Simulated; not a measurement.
Runs of the program on EuMg2Bi2. Symmetry: P-3m1, No. 164, trigonal system. The conventional cell has a = 4.772 Å, b = 4.772 Å, c = 7.837 Å, α = 90.00°, β = 90.00°, γ = 120.00°. Around Bi (site symmetry 3m) lie 4 Mg at 2.92 to 2.96 Å. Eu (site symmetry -3m) has 6 Bi at 3.38 Å as nearest neighbours. Mg (site symmetry 3m) has 4 Bi at 2.92 to 2.96 Å as nearest neighbours.

```csv
task,level,spin,U,hubbard projectors,double counting,gap on the mesh (eV),pressure (GPa),moment (μB),largest force (eV/Å)
density of states,r2SCAN+U,"collinear, ferromagnetic start",Eu f U = 6 eV,ortho-atomic (the default),fll (the default),0.85,0.9,7.00,0.03
density of states,r2SCAN+U,"collinear, ferromagnetic start",Eu f U = 4 eV,ortho-atomic (the default),fll (the default),0.79,0.8,7.00,0.02
single point,r2SCAN,"collinear, ferromagnetic start",-,-,-,0.25,0.6,7.00,0.03
single point,r2SCAN,off,-,-,-,none,-0.4,-,(b)
density of states,r2SCAN+U,"collinear, ferromagnetic start",Eu f U = 3 eV,ortho-atomic (the default),fll (the default),(a),0.8,7.00,0.02
density of states,r2SCAN+U,"collinear, ferromagnetic start",Eu f U = 5 eV,ortho-atomic (the default),fll (the default),0.83,0.8,7.00,0.02
density of states,r2SCAN+U,"collinear, ferromagnetic start",Eu f U = 8 eV,ortho-atomic (the default),fll (the default),(c),0.9,7.00,0.03
```

Alike in all rows: potentials or basis built-in PAW; cell as given; k mesh 5 × 5 × 3; cutoff (eV) 500; smearing fermi-dirac 0.05 eV.

Task: Estimate the missing entries.

Result: (a) 0.73; (b) 0.15; (c) 0.88.

Caveats: the magnetic or orbital state may not be the lowest; the PAW data sets come from PBE, with cores solved anew for the run's functional, which leaves a small shift of forces and pressure; odd divisions of the mesh miss points on the zone boundary, where band edges often lie, so the gap on the mesh can be too wide (some runs); spin-orbit coupling is left out, which as a rule narrows the gap of such compounds by several tenths of an eV (some runs); the density of states is complete only up to the lowest level of the last band computed (some runs); without U or exact exchange the f levels are misplaced, which can close gaps and shift moments and volumes (some runs); spin-orbit coupling is left out, which moves the levels of the heavy elements (some runs).

A k mesh can miss the band edges, and the runs leave out spin-orbit coupling on Bi, Eu.

A gap of «none» marks a metal or a gap under the smearing width.

Timing: 7 timed runs behind this (inputs of 5 atoms) took 23 to 41 s of wall time each (median 37 s), on 2 threads of Arm Neoverse V2. Launch command: `dft run input.yaml --threads 2 --pin off --max-ram 5632MiB --backend cpu --events-out ev --progress --plain --runs-dir out`. The hosts were shared with other jobs. The program was a development build.
